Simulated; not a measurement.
# FeSb3 (Im-3): which magnetic order lies lowest

An exercise on one series of results from a longer session: the logs are not shown, and one member is left open.

Program: an electronic-structure code. Level of theory: DFT r²SCAN, scalar-relativistic, plane waves, PAW. These are calculated values, not measurements.

## Starting point

The structure is cubic, space group Im-3 (No. 204). Conventional cell: a = 9.169 Å, b = 9.169 Å, c = 9.169 Å, α = 90.00°, β = 90.00°, γ = 90.00°. Fe (site symmetry -3) is surrounded by 6 Sb at 2.57 Å. Sb (site symmetry m) is surrounded by 2 Fe at 2.57 Å and 2 Sb at 2.89 to 2.99 Å.

As a file:

```
CELL_PARAMETERS angstrom
-4.58439 4.58439 4.58439
4.58439 -4.58439 4.58439
4.58439 4.58439 -4.58439
ATOMIC_POSITIONS crystal
Fe 0.50000 0.50000 0.50000
Fe 0.00000 0.00000 0.50000
Fe 0.00000 0.50000 0.00000
Fe 0.50000 0.00000 0.00000
Sb 0.84231 0.50535 0.66304
Sb 0.50535 0.66304 0.84231
Sb 0.66304 0.84231 0.50535
Sb 0.15769 0.82073 0.66304
Sb 0.17927 0.33696 0.84231
Sb 0.82073 0.66304 0.15769
Sb 0.33696 0.84231 0.17927
Sb 0.49465 0.33696 0.15769
Sb 0.15769 0.49465 0.33696
Sb 0.33696 0.15769 0.49465
Sb 0.84231 0.17927 0.33696
Sb 0.66304 0.15769 0.82073
```

This cell comes from an earlier session at r²SCAN: 24.087 Å³/atom at 0.04 GPa, on a 6×6×6 mesh.

The first run:

input.yaml reads:

```yaml
crystal:
  lattice:
    - [-4.5843925202, 4.5843925202, 4.5843925202]
    - [4.5843925202, -4.5843925202, 4.5843925202]
    - [4.5843925202, 4.5843925202, -4.5843925202]
  atoms:
    - { symbol: Fe, position: [0.5, 0.5, 0.5], spin: 2.5 }
    - { symbol: Fe, position: [0.0, 0.0, 0.5], spin: 2.5 }
    - { symbol: Fe, position: [0.0, 0.5, 0.0], spin: 2.5 }
    - { symbol: Fe, position: [0.5, 0.0, 0.0], spin: -2.5 }
    - { symbol: Sb, position: [0.8423076479, 0.5053456094, 0.6630379615] }
    - { symbol: Sb, position: [0.5053456094, 0.6630379615, 0.8423076479] }
    - { symbol: Sb, position: [0.6630379615, 0.8423076479, 0.5053456094] }
    - { symbol: Sb, position: [0.1576923521, 0.8207303135, 0.6630379615] }
    - { symbol: Sb, position: [0.1792696864, 0.3369620385, 0.8423076479] }
    - { symbol: Sb, position: [0.8207303136, 0.6630379615, 0.1576923521] }
    - { symbol: Sb, position: [0.3369620385, 0.8423076479, 0.1792696864] }
    - { symbol: Sb, position: [0.4946543906, 0.3369620385, 0.1576923521] }
    - { symbol: Sb, position: [0.1576923521, 0.4946543906, 0.3369620385] }
    - { symbol: Sb, position: [0.3369620385, 0.1576923521, 0.4946543906] }
    - { symbol: Sb, position: [0.8423076479, 0.1792696864, 0.3369620385] }
    - { symbol: Sb, position: [0.6630379615, 0.1576923521, 0.8207303135] }
basis:
  ecutwfc: 500
  ecutrho_ratio: 4
kpoints:
  mp_grid: { grid: [6, 6, 6] }
hamiltonian:
  xc: r2scan
scf:
  occupations: { method: gaussian, width: 0.05 }
  lower_state_search: "off"
output:
  forces: true
  stress: true
  eigenvalues: true
  populations: true
magnetization:
  spin_polarized: true
```

On the command line:

```console
dft run input.yaml --threads 8 --pin off --max-ram 22528MiB --backend cpu --events-out ev --progress --plain --runs-dir out
```

Among the steps run: Ferrimagnetic, in the cell as typed; Antiferromagnetic, in the cell as typed; No spin polarisation.

One table of the session follows, with a row left open; its other results are not shown here.

It belongs to the step «The orders side by side». 

```
                                  order  above the lowest (meV/atom)  largest moment (μB)  pressure (GPa)
                          ferromagnetic                          4.7                 1.26             0.0
    ferrimagnetic, in the cell as typed                          1.6                 1.67             0.4
antiferromagnetic, in the cell as typed                            ?                    ?               ?
                   no spin polarisation                         95.3                 0.00            -1.9
```

Estimate the missing values for antiferromagnetic, in the cell as typed.

**Answer.** above the lowest (meV/atom): 0.0; largest moment (μB): 1.57; pressure (GPa): 0.6. In the column «above the lowest (meV/atom)» it is the lowest.

The first row is the run of the earlier session that started with parallel moments (-5995.7575 eV/atom).

Caveats from the session: Only these orders were tried, at zero temperature; the one found in experiment may not be among them. Warnings in the runs' records: stability check not made, stress scf threshold loose.

Wall time of the runs with 16 atoms in the input, where recorded: r2SCAN relaxation, 2 min; r2SCAN single point (3 runs), 16 s to 5.3 min each; r2SCAN cell relaxation, 18 min. They ran on 8 threads of Arm Neoverse V2. The times give a sense of scale, and aren't a controlled comparison. The hosts were shared, and the program was a development build.
